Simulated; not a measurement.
# LiVS2: the cost of one run

Computed with an electronic-structure code (DFT, PBE, plane waves, PAW, unless a step's input says otherwise).

**1. The starting structure**

It takes space group P-3m1 (No. 164, trigonal). Conventional cell: a = 3.380 Å, b = 3.380 Å, c = 6.138 Å, α = 90.00°, β = 90.00°, γ = 120.00°. Around Li (site symmetry -3m) lie 6 S at 2.54 Å. V (site symmetry -3m) has 6 S at 2.43 Å as nearest neighbours. S (site symmetry 3m) has 3 V at 2.43 Å and 3 Li at 2.54 Å as nearest neighbours.

Structure file:

```cif
data_structure
_symmetry_space_group_name_H-M 'P-3m1'
_symmetry_Int_Tables_number 164
_cell_length_a 3.3803
_cell_length_b 3.3803
_cell_length_c 6.1381
_cell_angle_alpha 90.000
_cell_angle_beta 90.000
_cell_angle_gamma 120.000
_cell_volume 60.74
loop_
_atom_site_label
_atom_site_type_symbol
_atom_site_symmetry_multiplicity
_atom_site_Wyckoff_symbol
_atom_site_fract_x
_atom_site_fract_y
_atom_site_fract_z
_atom_site_occupancy
Li1 Li 1 b 0.00000 0.00000 0.50000 1
V1 V 1 a 0.00000 0.00000 0.00000 1
S1 S 2 d 0.66667 0.33333 0.23500 1
```

**2. Start: parallel**

The input, input.yaml:

```yaml
crystal:
  lattice:
    - [3.3803, 0.0, 0.0]
    - [-3.3803, 5.85485134, 0.0]
    - [0.0, 0.0, 6.1381]
  atoms:
    - { symbol: Li, position: [0.0, 0.0, 0.5] }
    - { symbol: V, position: [0.0, 0.0, 0.0], spin: 2.0 }
    - { symbol: S, position: [0.33333333, 0.33333333, 0.235] }
    - { symbol: S, position: [0.66666667, 0.16666667, 0.765] }
    - { symbol: Li, position: [0.0, 0.5, 0.5] }
    - { symbol: V, position: [0.0, 0.5, 0.0], spin: 2.0 }
    - { symbol: S, position: [0.33333333, 0.83333333, 0.235] }
    - { symbol: S, position: [0.66666667, 0.66666667, 0.765] }
  symmetry: { tolerance: 0.0003 }
hamiltonian:
  xc: pbe
  pseudopotentials: { kind: paw }
basis:
  ecutwfc: 420
magnetization:
  spin_polarized: true
scf:
  occupations: { method: fermi_dirac, width: 0.05 }
kpoints:
  mp_grid: { grid: [8, 4, 4], shift: [0, 0, 0] }
output:
  forces: true
  stress: true
  eigenvalues: true
```

Run with:

```sh
$ dft run input.yaml --threads 2 --pin off --max-ram 5120MiB --backend cpu --events-out ev --progress --plain --runs-dir out
```

**Question.** How long does this run take on 2 threads of Intel Xeon 6975P-C (Granite Rapids), shared host, and how much memory does it need?

About 12 s, with a peak of 0.68 GiB.
